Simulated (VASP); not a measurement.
Write the native input for VASP 6.6.1 that does the following.

```yaml
Task: single point
Functional: PBE
Potentials_or_basis: VASP PAW PBE potentials, release 64 (Y_sv_GW, N_GW)
Cutoff: 450 eV
k_mesh: 5 × 5 × 5
Occupations: gaussian, width 0.02 eV
Spin: no spin polarisation
Further_INCAR_settings: ALGO = Normal; EDIFF = 1e-06
```

The structure of YN lies in POSCAR:

```
YN
1.0
    0.0000000000      2.6479930000      2.6479930000
    2.6479930000      0.0000000000      2.6479930000
    2.6479930000      2.6479930000      0.0000000000
Y N
1 1
Direct
    0.0000000000      0.0000000000      0.0000000000
    0.2500000000      0.2500000000      0.2500000000
```

The cell comes from a database or a generator and needn't be the stable form of this composition.

These files were run (other wordings do the same):

INCAR

```
SYSTEM = YN
ALGO = Normal
EDIFF = 1E-6
ENCUT = 450
GGA = PE
ISIF = 2
ISMEAR = 0
LASPH = .TRUE.
LCHARG = .FALSE.
LREAL = .FALSE.
LWAVE = .FALSE.
NELM = 60
PREC = Accurate
SIGMA = 0.02
```

KPOINTS

```
k-points
0
G
  5 5 5
  0 0 0
```

Potentials or basis: VASP PAW PBE potentials, release 64 (Y_sv_GW, N_GW).

Command:

```bash
$ cat potpaw_PBE.64/Y_sv_GW/POTCAR potpaw_PBE.64/N_GW/POTCAR > POTCAR
$ mpirun -np 1 vasp_std > vasp.out
```

Results of the run:

```yaml
Band_gap_on_the_k_mesh: 2.24 eV, indirect (least direct gap 2.48 eV)
```

Caveat: an odd mesh through Γ misses points on the zone boundary, where band edges often lie.

Run time: 5.4 s on 1 thread of Intel(R) Xeon(R) Platinum 8559C (Emerald Rapids), with other jobs on the host, peak memory 0.15 GiB.
